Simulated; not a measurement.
A plane-wave DFT run (scalar-relativistic PAW potentials unless the input names others): input and command.

```yaml
crystal:
  lattice:
    - [4.5272497059, 0.0484062302, 0.252802171]
    - [0.0484062302, 4.5272497059, -0.252802171]
    - [0.4417884584, -0.4417884584, 7.2473237477]
  atoms:
    - { symbol: Sr, position: [0.0050806047, 0.4949193953, 0.8204833323] }
    - { symbol: Sr, position: [0.495325286, 0.004674714, 0.1873185018] }
    - { symbol: Br, position: [0.4968728349, 0.0031271651, 0.6478655472] }
    - { symbol: Br, position: [0.0015994012, 0.4984005988, 0.3508236417] }
    - { symbol: F, position: [0.4992422067, 0.4981203335, -0.0032455115] }
    - { symbol: F, position: [0.0018796665, 0.0007577933, -0.0032455115] }
basis:
  ecutwfc: 420
kpoints:
  mp_grid: { grid: [4, 4, 3] }
hamiltonian:
  xc: pbe
scf:
  occupations: { method: gaussian, width: 0.02 }
  lower_state_search: standard
output:
  forces: true
  eigenvalues: true
  stress: true
```

```bash
dft run input.yaml --threads 1 --pin off --max-ram 1331MiB --backend cpu --events-out ev --progress --plain --runs-dir out
```

Abridged log:
```
Pseudopotentials: kind: paw
Pseudopotential: Sr, paw, valence charge 10, recommended cutoff 420 eV (normal)
Pseudopotential: Br, paw, valence charge 7, recommended cutoff 420 eV (normal)
Pseudopotential: F, paw, valence charge 7, recommended cutoff 420 eV (normal)
Functional definition: PBE
Crystal: 6 atoms, lattice volume = 147.502 Å³
Basis set: ecut = 420 eV, 2901 PW (Γ), exchange–correlation on 64×64×100 points (8 copies of the dense FFT grid, shifted against one another)
Bands: 30, of which v1, the nominal top of the filled ones, is band 24 counted from 1 (23 counted from 0)
Symmetry: 2 space group operations
Space group: Cm (ITA 8), of the structure as read, at distance tolerance 5.3e-5 Å
k-points: 17 of 48 (time reversal used)
Initial density: superposition of atomic densities (neutral atoms: chi_scale 0, normalization atom), corrected by the library's trained network
Initial wavefunctions: pseudopotential atomic-orbital guess
Functional: x = pbe(κ = 0.804, μ = 0.21951497), c = pbe(β = 0.06672455)
SCF iter   1: F=—  HF=-14283.930121 eV  |F-HF|=—  |Δ(HF+E_count)|=         —  Δρ=6.89e-4  dr2=9.56e-4  ethr=1.77e-3  ⟨swp⟩=10.9  Hψ=3168  notcnv=0
SCF iter   2: F=—  HF=-14283.932906 eV  |F-HF|=—  |Δ(HF+E_count)|=   2.78e-3  Δρ=4.83e-4  dr2=4.20e-4  ethr=1.99e-6  ⟨swp⟩=3.8  Hψ=1544  notcnv=0  defer=26
SCF iter   3: F=—  HF=-14283.933156 eV  |F-HF|=—  |Δ(HF+E_count)|=   2.50e-4  Δρ=3.65e-4  dr2=1.02e-4  ethr=8.75e-7  ⟨swp⟩=2.0  Hψ=857  notcnv=0  defer=9
automatic band count: iteration 3 solves 29 bands in place of 30: the levels show a gap, and the empty bands left out lie too high to hold charge; the band table lists the bands solved (type scf.n_extra_bands for more)
SCF iter   4: F=—  HF=-14283.933190 eV  |F-HF|=—  |Δ(HF+E_count)|=   3.43e-5  Δρ=1.13e-4  dr2=1.86e-5  ethr=2.12e-7  ⟨swp⟩=2.0  Hψ=826  notcnv=0  defer=9
SCF iter   5: F=—  HF=-14283.933124 eV  |F-HF|=—  |Δ(HF+E_count)|=   6.61e-5  Δρ=3.96e-5  dr2=3.25e-6  ethr=3.88e-8  ⟨swp⟩=2.0  Hψ=670  notcnv=0  defer=9
SCF iter   6: F=—  HF=-14283.933127 eV  |F-HF|=—  |Δ(HF+E_count)|=   2.84e-6  Δρ=8.92e-6  dr2=1.62e-7  ethr=6.76e-9  ⟨swp⟩=2.0  Hψ=687  notcnv=0  defer=9
SCF iter   7: F=-14283.933127 eV  HF=-14283.933127 eV  |F-HF|=4.09e-9  |Δ(HF+E_count)|=   2.05e-7  Δρ=1.57e-6  dr2=4.14e-9  ethr=2.08e-10  ⟨swp⟩=9.4  Hψ=2445  notcnv=0
SCF 1 converged in 7 iterations: F = -14283.933127 eV  dr2 = 4.14e-9
SCF converged after 7 iterations
Free energy (F): -14283.933127 eV
Harris-Foulkes:  -14283.933127 eV  (|F-HF|=4.09e-9)
Internal energy: -14283.933127 eV  (E = F + TS)
E sigma→0 (E₀):  -14283.933127 eV
Fermi energy:    6.167195 eV
--- Forces (eV/Å), atoms counted from 1 ---
  atom   1  Sr     0.21541734    -0.21541734    -0.00558309
  atom   2  Sr    -0.14847971     0.14847971    -0.14200961
  atom   3  Br     0.01388822    -0.01388822    -0.12840996
  atom   4  Br    -0.00996983     0.00996983     0.03101322
  atom   5  F      0.23010210     0.30095769     0.12249763
  atom   6  F     -0.30095769    -0.23010210     0.12249763
--- Stress (GPa, compression-positive) ---
       -3.067991      -0.826552      -2.394423
       -0.826552      -3.067991       2.394423
       -2.394423       2.394423      -1.348524
  P = ⅓ Tr σ = -2.4948 GPa (-24.948 kbar)
```

Apart from outputs and empty bands, the input differs from a reference run on usual settings in kpoints.mp_grid.grid: [6, 6, 4] → [4, 4, 3]; scf.lower_state_search: not typed → "standard". The reference, at the same geometry (not necessarily relaxed), gave pressure -2.50 GPa, largest force 0.398 eV/Å, gap on the mesh 4.22 eV. This run converged in 7 SCF iterations (reference: 7) with an energy at zero smearing 0.06 meV/atom above the reference's, pressure -2.49 GPa, largest force 0.398 eV/Å, gap on the mesh 4.22 eV. Its k mesh is looser than usual, yet energy, pressure and forces hardly moved.

Of two timed runs behind this (inputs of 6 atoms), the shorter needed 3.6 s of wall time and the longer 11 s, on one thread (processor not recorded). Of these: PBE single point, 11 s. The program was a development build.
